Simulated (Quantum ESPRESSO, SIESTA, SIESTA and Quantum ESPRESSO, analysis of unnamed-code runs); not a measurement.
**V_Mg in MgS (F-43m): how far do the levels depend on the basis, the mesh and the program? (SIESTA and Quantum ESPRESSO)**

Question: at which Fermi levels does V_Mg in MgS (F-43m) change its charge, and how much of the answer depends on the basis, the mesh and the program? The model is a cell of 54 host atoms with 1 Mg taken out.

Main program and level: SIESTA and Quantum ESPRESSO; SIESTA numerical-orbital DFT, PBEsol, DZP basis, PseudoDojo 0.4.1 potentials converted to PSML; charged supercells in a uniform background, point-charge correction with alignment at far sites.

The structure was built from a prototype and need not be the compound's stable phase.

### Step 1. The starting structure

The cell holds 53 atoms: 26 Mg and 27 S. Cell: a = 12.138 Å, b = 12.138 Å, c = 12.138 Å, α = 60.0°, β = 60.0°, γ = 60.0°. It derives from MgS (space group F-43m). Nearest the centre at fractional (0.333, 0.667, 0.667): S18 at 2.48 Å, S30 at 2.48 Å, S34 at 2.48 Å, S35 at 2.48 Å, Mg13 at 4.04 Å, Mg25 at 4.04 Å, Mg5 at 4.04 Å, Mg21 at 4.04 Å.

Structure file:

```
CELL_PARAMETERS angstrom
0.00584 8.58304 8.58304
8.58304 0.00584 8.58304
8.58304 8.58304 0.00584
ATOMIC_POSITIONS crystal
Mg 0.00001 0.00001 0.00001
S 0.08332 0.08332 0.08332
Mg 0.00001 0.00001 0.33334
S 0.08332 0.08332 0.41665
Mg 0.00001 0.00001 0.66668
S 0.08332 0.08332 0.74999
Mg 0.00001 0.33334 0.00001
S 0.08332 0.41665 0.08332
Mg 0.00001 0.33334 0.33334
S 0.08332 0.41665 0.41665
Mg 0.00001 0.33334 0.66668
S 0.08332 0.41665 0.74999
Mg 0.00001 0.66668 0.00001
S 0.08332 0.74999 0.08332
Mg 0.00001 0.66668 0.33334
S 0.08332 0.74999 0.41665
Mg 0.00001 0.66668 0.66668
S 0.08332 0.74999 0.74999
Mg 0.33334 0.00001 0.00001
S 0.41665 0.08332 0.08332
Mg 0.33334 0.00001 0.33334
S 0.41665 0.08332 0.41665
Mg 0.33334 0.00001 0.66668
S 0.41665 0.08332 0.74999
Mg 0.33334 0.33334 0.00001
S 0.41665 0.41665 0.08332
Mg 0.33334 0.33334 0.33334
S 0.41665 0.41665 0.41665
Mg 0.33334 0.33334 0.66668
S 0.41665 0.41665 0.74999
Mg 0.33334 0.66668 0.00001
S 0.41665 0.74999 0.08332
Mg 0.33334 0.66668 0.33334
S 0.41665 0.74999 0.41665
S 0.41665 0.74999 0.74999
Mg 0.66668 0.00001 0.00001
S 0.74999 0.08332 0.08332
Mg 0.66668 0.00001 0.33334
S 0.74999 0.08332 0.41665
Mg 0.66668 0.00001 0.66668
S 0.74999 0.08332 0.74999
Mg 0.66668 0.33334 0.00001
S 0.74999 0.41665 0.08332
Mg 0.66668 0.33334 0.33334
S 0.74999 0.41665 0.41665
Mg 0.66668 0.33334 0.66668
S 0.74999 0.41665 0.74999
Mg 0.66668 0.66668 0.00001
S 0.74999 0.74999 0.08332
Mg 0.66668 0.66668 0.33334
S 0.74999 0.74999 0.41665
Mg 0.66668 0.66668 0.66668
S 0.74999 0.74999 0.74999
```

Known beforehand: the electronic dielectric constant, 4.18, and the static one, 6.72, from a response run on this crystal (DFPT, PBEsol, Quantum ESPRESSO) at that run's own cell.

The cell's shortest repeat is 12.1 Å.

The primitive cell was relaxed at this level beforehand, to 46.79 Å³.

The defect-free supercell was relaxed beforehand, from displaced atoms: they ended at most 0.00 Å from the sites they started about, so the symmetric structure holds.

### Step 2. Band edges

Levels are counted from the valence top, which comes from the unit cell, dense mesh; the energy of the host comes from the defect-free supercell at the defects' own k-points, so that the host's part of the sampling error cancels.

The input, host.fdf:

```
SystemName                      MgS
SystemLabel                     host
NumberOfSpecies                 2
NumberOfAtoms                   2
%block ChemicalSpeciesLabel
  1   12 Mg
  2   16 S
%endblock ChemicalSpeciesLabel
LatticeConstant                 1.0 Ang
%block LatticeVectors
     0.001947000     2.861012000     2.861012000
     2.861012000     0.001947000     2.861012000
     2.861012000     2.861012000     0.001947000
%endblock LatticeVectors
AtomicCoordinatesFormat         Fractional
%block AtomicCoordinatesAndAtomicSpecies
     0.000032495     0.000032495     0.000032495  1
     0.249959687     0.249959687     0.249959687  2
%endblock AtomicCoordinatesAndAtomicSpecies
%block kgrid.MonkhorstPack
   10   0   0  0.00
    0  10   0  0.00
    0   0  10  0.00
%endblock kgrid.MonkhorstPack
XC.Functional                   GGA
XC.Authors                      PBEsol
PAO.BasisSize                   DZP
PAO.EnergyShift                 0.005 Ry
Mesh.Cutoff                     300 Ry
OccupationFunction              FD
ElectronicTemperature           0.01 eV
MaxSCFIterations                150
SCF.MustConverge                true
SCF.Mixer.Method                Pulay
SCF.Mixer.Weight                0.2
SCF.Mixer.History               10
SCF.DM.Tolerance                1.0e-4
SCF.H.Tolerance                 1.0e-3 eV
WriteForces                     true
Charge.Mulliken                 end
```

The run is started by

```bash
> OMP_NUM_THREADS=1 siesta host.fdf > host.out
```

The log of the run:

```text
Version         : 5.4.2

                           ***********************
                           *  WELCOME TO SIESTA  *
                           ***********************

[...]
reinit: Reading from file host.fdf

reinit: -----------------------------------------------------------------------
reinit: System Name: MgS
reinit: -----------------------------------------------------------------------
reinit: System Label: host
reinit: -----------------------------------------------------------------------

initatom: Reading input for the pseudopotentials and atomic orbitals ----------
Species number:   1 Atomic number:   12 Label: Mg
Species number:   2 Atomic number:   16 Label: S

[... pseudopotential checks and orbital generation ...]

prinput: Basis input

PAO.BasisType split

%block ChemicalSpeciesLabel
    1   12 Mg                      # Species index, atomic number, species label
    2   16 S                       # Species index, atomic number, species label
%endblock ChemicalSpeciesLabel

%block PAO.Basis                 # Define Basis set
# WARNING: This information might be incomplete!
[...]
(Free)E + p*V (eV/cell)    -1915.3318
Target enthalpy (eV/cell)    -1915.3407
[...]
siesta: Final energy (eV):
siesta:  Band Struct. =    -526.669100
siesta:       Kinetic =    1022.126863
siesta:       Hartree =     689.959562
siesta:         Exch. =    -276.587176
siesta:         Corr. =     -21.174550
siesta:   Exch.-corr. =    -297.761726
siesta:  Ion-electron =   -2569.359270
siesta:       Ion-ion =    -760.306137
siesta:         Total =   -1915.340707
siesta:         Fermi =      -3.230886
[...]
siesta: Stress tensor (static) (eV/Ang**3):
siesta:    -0.000190   -0.000254   -0.000254
siesta:    -0.000254   -0.000190   -0.000254
siesta:    -0.000254   -0.000254   -0.000190
[...]
siesta: Cell volume =         46.789185 Ang**3
[...]
siesta: Pressure (static):
siesta:                Solid            Molecule  Units
siesta:           0.00000207          0.00000229  Ry/Bohr**3
siesta:           0.00018994          0.00021007  eV/Ang**3
siesta:           0.30431632          0.33657092  kBar
[...]
mulliken: Qtot =       16.000

Mulliken Atomic Populations:
Atom #   charge [q] valence [e]  Species
     1     0.676985    9.323015  Mg
     2    -0.676985    6.676985  S
 Total     0.000000

Job completed
```

The job ended after 6.4 s (1 MPI rank of Arm Neoverse V2, shared host; peak memory 0.18 GiB).

The gap at this level is 3.19 eV.

Test of the sampling: at one point at (¼, ¼, ¼) the host's energy lies 25 meV an atom above its value on the primitive cell's dense mesh, a warning that formation energies at this sampling may be off by tenths of an eV.

(Part 1 of 6 ends here.)

[Logs are printed without paths, hosts, clocks, repeated set-up lines and the standing remarks that a program may print on its own settings, such as how far it seeks lower states.]

[Hosts, paths, dates, database ids (printed as entryN), source tags and the programs' standing remarks are cut or masked in the printed files.]

[For some hosts the program warned that the k-mesh of the response run may be too coarse for force constants and the static dielectric constant; such warnings are not shown here.]

[Charge tables in the logs are Mulliken or Hirshfeld populations, whose sizes and signs can differ; where basis functions stand at a vacancy, SIESTA counts their charge against the missing atom's valence.]

[In relaxation paths of CP2K, step 0 can be the structure after the first move, since the trajectory file begins there, and the last row can be the final structure solved once more.]

[This study's Quantum ESPRESSO runs used version 7.5.]
